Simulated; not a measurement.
LaSF (started from an entry of an open crystallographic database) was relaxed with 4 functionals in a plane-wave code, cell and atoms free, the symmetry of the start kept (meshes: PBE 6×6×4, r2SCAN 6×6×4, PBEsol 6×6×4, LDA 6×6×4). (Simulation; spin polarisation is off.)

The r2SCAN result:
```xyz
6
Lattice="4.0542 0.0000 0.0000 0.0000 4.0542 0.0000 0.0000 0.0000 6.9716" Properties=species:S:1:pos:R:3 pbc="T T T"
La    2.0271    0.0000    1.6030
La    0.0000    2.0271    5.3686
S     2.0271    0.0000    4.5429
S     0.0000    2.0271    2.4286
F     0.0000    0.0000    0.0000
F     2.0271    2.0271    0.0000
```

The symmetry is P4/nmm (No. 129, tetragonal); conventional cell a = 4.054 Å, c = 6.972 Å, 19.10 Å³ an atom. La has 4 F at 2.58 Å and 5 S at 2.94–2.98 Å; S has 5 La at 2.94–2.98 Å; F has 4 La at 2.58 Å.

(1) Order the functionals by the relaxed volume, smallest first.
A. LDA
B. PBE
C. r2SCAN
D. PBEsol

(2) What lattice does LDA give?

(3) How does the cell change with PBE?

(4) Held at the r2SCAN cell, what mean stress do LDA and PBE find, and does its sign point to their own minimum?

## Answers

(1) A (17.94 Å³/atom), D (18.44 Å³/atom), C (19.10 Å³/atom), B (19.27 Å³/atom).

(2) a = 3.975 Å, c = 6.812 Å; the volume differs by -6.1 % from r2SCAN's. La is surrounded by 4 F at 2.53 Å and 5 S at 2.88–2.93 Å; S is surrounded by 5 La at 2.88–2.93 Å; F is surrounded by 4 La at 2.53 Å.

(3) a = 4.056 Å, c = 7.025 Å; the volume differs by +0.9 % from r2SCAN's. Around La lie 4 F at 2.60 Å and 5 S at 2.94–2.99 Å; around S lie 5 La at 2.94–2.99 Å; around F lie 4 La at 2.60 Å.

(4) Yes. LDA -6.00 GPa, and its relaxed volume is -6.1 % from r2SCAN's; PBE +0.84 GPa, and its relaxed volume is +0.9 % from r2SCAN's. Compression counts positive, so a positive stress asks for a larger cell.

Wall-clock times with 6 atoms in the input: LDA single point, 3.8 s; PBE band structure, 5.9 s; PBE relaxation, 16 s; PBEsol relaxation, 23 s; LDA relaxation, 24 s; r2SCAN relaxation, 37 s. They ran on 2 threads of AMD EPYC 7R13 (Zen 3). Launch command: `dft run input.yaml --threads 2 --pin off --max-ram 20275MiB --backend cpu --events-out ev --progress --plain --runs-dir out`. The times give a sense of scale, and aren't a controlled comparison. The hosts were shared, so the times are rough. The program was a development build.
